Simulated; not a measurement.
**AlP: how the free axis answers a strain**

AlP, F-43m, a = 5.507 Å. The program: PBE, PAW, 420 eV, Γ-centred 8×8×6 mesh on 4 atoms, Gaussian smearing 0.02 eV; no spin polarisation. Series: uniaxial strain along a, with b, c and atoms relaxed; x is the strain in per cent. The axes a, b, c are those of the computed cell (3.894, 3.894, 5.507 Å), along [1 1 0], [-1 1 0], [0 0 1] of the cell named above. y is the change of c in per cent of 5.507 Å.

```
x (%) y (%)
 -3.0      ?
 -2.0   0.93
 -1.0   0.46
  0.0   0.00
  1.0  -0.47
  2.0  -0.97
  3.0  -1.47
```

**Question.** Fit y = c1 x + c2 x² to the other rows, say what c1 measures, and predict the missing y.

**Answer.** Least squares on the rows shown. y = −0.4734 x − 0.005371 x². So −c1 = 0.473 is Poisson's ratio for this pair of axes. Along b the same runs (not shown) give 0.02. At x = -3.0 the fit asked for gives 1.37 %. The run gave 1.38 %, so the fit is 0.01 % too low, within twice the rms miss on the fitted rows (0.006 %).

Run times: 14 of the runs behind this (inputs of 4 atoms) needed 5.3 to 52 s of wall time each (median 23 s), on one thread of AMD EPYC 7R43 (Zen 3). The hosts were shared, and the program was a development build.
